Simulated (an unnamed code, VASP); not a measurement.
**Two plane-wave programs on ZrB**

Contents of INCAR:

```
PREC = Accurate ; ENCUT = 520
EDIFF = 1E-6 ; ISMEAR = 0
SIGMA = 0.15 ; LREAL = False
LASPH = True ; NELM = 60
ALGO = Fast ; ISIF = 2
LWAVE = False ; LCHARG = False
GGA = PE ; NBANDS = 14
```

Contents of KPOINTS:

```
Automatic mesh
0
Gamma
  18 18 18
```

POSCAR

```
ZrB
1.0
    0.0000000000      2.3250000000      2.3250000000
    2.3250000000      0.0000000000      2.3250000000
    2.3250000000      2.3250000000      0.0000000000
Zr B
1 1
Direct
    0.0000000000      0.0000000000      0.0000000000
    0.4379193259      0.4379193259      0.4379193259
```

Input for the unnamed code:

```yaml
crystal:
  lattice:
    - [0.0, 2.325, 2.325]
    - [2.325, 0.0, 2.325]
    - [2.325, 2.325, 0.0]
  atoms:
    - { symbol: Zr, position: [0.0, 0.0, 0.0] }
    - { symbol: B, position: [0.4379193259, 0.4379193259, 0.4379193259] }
basis:
  ecutwfc: 420
kpoints:
  mp_grid: { grid: [18, 18, 18] }
hamiltonian:
  xc: pbe
scf:
  occupations: { method: gaussian, width: 0.15 }
output:
  forces: true
  stress: true
  eigenvalues: true
```

Change from the starting cell: all B atoms moved -0.500 Å, as atom 2 along Cartesian [1 1 1].

Alike in both runs: task single point; functional PBE; k mesh 18 × 18 × 18; occupations gaussian, width 0.15 eV; no spin polarisation.

```csv
,VASP,unnamed code
version,VASP 6.6.1,unnamed code
potentials or method,"VASP PAW PBE potentials, release 64 (Zr_sv, B)","scalar-relativistic, plane waves, PAW"
plane-wave cutoff (eV),520,420
valence electrons in the cell,15,15
```

VASP gave:

| Property | Result |
| --- | --- |
| gap on the k mesh at the Fermi level (eV) | none |
| rms of the force components (eV/Å) | 2.762 |

Which values does the unnamed code return?

gap on the k mesh at the Fermi level (eV): none; rms of the force components (eV/Å): 2.755.

Atom by atom the forces differ by 0.008 eV/Å (rms over components). A gap of «none» marks a metal or a gap that the smearing closes. With one functional, cell and mesh, what is left measures potentials, basis and numerics.

Caveats: forces of over 1 eV/Å show positions far from the minimum, so gaps and moduli don't describe the material at rest.

How long it took:

|  | unnamed code | VASP |
| --- | --- | --- |
| wall time | 7.5 s | not given |
| run on | 1 thread | 1 core |
| processor | not recorded | Intel Xeon Platinum 8375C (Ice Lake) |
| launch command | `dft run input.yaml --threads 1 --pin off --max-ram 1228MiB --backend cpu --events-out ev --progress --plain --runs-dir out` | `mpirun -np 1 vasp_std > vasp.out` |

Each time is that of a single run on a shared host, so it is rough. A run may also have computed things that aren't shown. The unnamed code was a development build.
